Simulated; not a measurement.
# YbN: pressure against volume

The task here is to estimate one member of a computed series from the others.

Program: an electronic-structure code. Level of theory: DFT PBEsol, scalar-relativistic. These are calculated values, not measurements.

### The starting structure

It takes space group Fm-3m (No. 225, cubic). Conventional cell: a = 4.927 Å, b = 4.927 Å, c = 4.927 Å, α = 90.00°, β = 90.00°, γ = 90.00°. Yb (site symmetry m-3m) has 6 N at 2.46 Å as nearest neighbours. Around N (site symmetry m-3m) lie 6 Yb at 2.46 Å.

Coordinates:

```cif
data_structure
_symmetry_space_group_name_H-M 'P 1'
_symmetry_Int_Tables_number 1
_cell_length_a 3.4842
_cell_length_b 3.4842
_cell_length_c 3.4842
_cell_angle_alpha 60.000
_cell_angle_beta 60.000
_cell_angle_gamma 60.000
_cell_volume 29.91
loop_
_atom_site_label
_atom_site_type_symbol
_atom_site_fract_x
_atom_site_fract_y
_atom_site_fract_z
_atom_site_occupancy
Yb1 Yb 0.00000 0.00000 0.00000 1
N1 N 0.50000 0.50000 0.50000 1
```

The cell is one relaxed in the Materials Project, used as it stands.

Atoms are numbered in the order of the input: Yb1, N2.

The first run:

Input file input.yaml:

```yaml
crystal:
  lattice:
    - [0.0, 2.4219637958, 2.4219637958]
    - [2.4219637958, 0.0, 2.4219637958]
    - [2.4219637958, 2.4219637958, 0.0]
  atoms:
    - { symbol: Yb, position: [0.0, 0.0, 0.0] }
    - { symbol: "N", position: [0.5, 0.5, 0.5], spin: 1.0 }
magnetization:
  spin_polarized: true
kpoints:
  mp_grid: { grid: [14, 14, 14] }
scf:
  occupations: { method: fermi_dirac, width: 0.08 }
hamiltonian:
  xc: pbesol
  pseudopotentials: { kind: all_electron, lapw: { basis_error: 0.0005 } }
output:
  forces: true
  stress: true
  eigenvalues: true
```

The run is started by

```console
> dft run input.yaml --threads 1 --pin off --max-ram 3072MiB --backend cpu --events-out ev --progress --plain --runs-dir out
```

Steps of the session up to this table: Volume × 0.95, LAPW; Volume × 0.95, PAW; Volume × 0.95, crystal datasets; Volume × 0.975, LAPW; Volume × 0.975, PAW; Volume × 1.025, LAPW; Volume × 1.025, PAW; Volume × 1.05, LAPW; Volume × 1.05, PAW; Volume × 1.05, crystal datasets.

One of the session's tables, all rows but one given; the rest of the session is left out.

| method | volume (Å³/atom) | pressure (GPa) | moment Yb1 (μB) | moment N2 (μB) |
| --- | --- | --- | --- | --- |
| LAPW | 14.207 | -9.64 | 0.20 | 0.03 |
| LAPW | 14.581 | -12.40 | 0.24 | 0.03 |
| LAPW | 14.955 | -14.77 | 0.26 | 0.04 |
| LAPW | 15.329 | -16.79 | 0.28 | 0.04 |
| LAPW | 15.702 | ? | ? | ? |
| PAW | 14.207 | -9.64 | 0.20 | 0.03 |
| PAW | 14.581 | -12.41 | 0.24 | 0.03 |
| PAW | 14.955 | -14.78 | 0.26 | 0.04 |
| PAW | 15.329 | -16.80 | 0.28 | 0.05 |
| PAW | 15.702 | -18.52 | 0.29 | 0.05 |
| crystal datasets | 14.207 | -9.67 | 0.00 | 0.00 |
| crystal datasets | 14.955 | -14.81 | 0.00 | 0.00 |
| crystal datasets | 15.702 | -18.55 | 0.00 | 0.00 |

Estimate the missing values for LAPW, 15.702.

As computed: pressure (GPa): -18.51; moment Yb1 (μB): 0.30; moment N2 (μB): 0.05. In the column «pressure (GPa)» it lies between PAW, 15.702 (-18.52) and PAW, 15.329 (-16.80).

Caveats from the session: No U acts on the open f shell, so these are results of the method and may differ from the real material's. Other magnetic orders may lie lower; this is the state that the run reached. Warnings in the runs' records: gradients without spin orbit, seeded moment not kept, crystal datasets made, negative dielectric reading.

Timing: 13 timed runs behind this (inputs of 2 atoms) took 12 s to 2.6 min of wall time each (median 1.7 min), on one thread of AMD EPYC 7R13 (Zen 3). The hosts were shared, and the program was a development build.
